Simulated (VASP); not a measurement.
GaIr in VASP: convergence with PREC

Crystal: GaIr.

```
Ir Ga
1.0
     3.00400    0.00000    0.00000
     0.00000    3.00400    0.00000
     0.00000    0.00000    3.00400
Ir Ga
1 1
Direct
  0.49543 0.49798 0.50598
  0.99721 0.99634 0.99421
```

The cell isn't the ideal one: atoms moved at random, drawn with an rms of 0.02 Å.

```yaml
Program: VASP 6.6.1
Task: single point
Functional: PBEsol
Potentials_or_basis: VASP PAW PBE potentials, release 64 (Ir, Ga_d)
Cutoff: 520 eV
k_mesh: 7 × 7 × 7
Occupations: methfessel-paxton, width 0.1 eV
Spin: no spin polarisation
```

These are the settings of the first run; the series varies PREC, with any setting tied to it.

Hardware: 1 thread of Intel(R) Xeon(R) Platinum 8488C (Sapphire Rapids) (shared host).

```
    PREC  energy less the tightest run, at zero smearing (meV/atom)  pressure (GPa)  largest force (eV/Å)  SCF cycles  CPU time (s)  peak memory (GiB)
     Low                                                       0.26            4.40                 0.235          12            24               0.17
  Medium                                                       0.16            4.40                 0.237          12            24               0.17
  Single                                                       0.16            4.40                 0.237          12            29               0.18
  Normal                                                      -0.03            4.42                 0.235          12            24               0.18
    High                                                       0.07            4.44                 0.234          12            24               0.18
Accurate                                                       0.00            4.42                 0.234          12            25                0.2
```

Against the tightest run, the energy stays within 1 meV/atom from Low on; the pressure stays within 0.1 GPa from Low on; the largest force stays within 0.005 eV/Å from Low on. The tightest run that finished is the yardstick and may itself not be fully converged.

Caveat, for the tightest run too: the PAW data sets were made with another functional, which shifts forces and pressure a little.
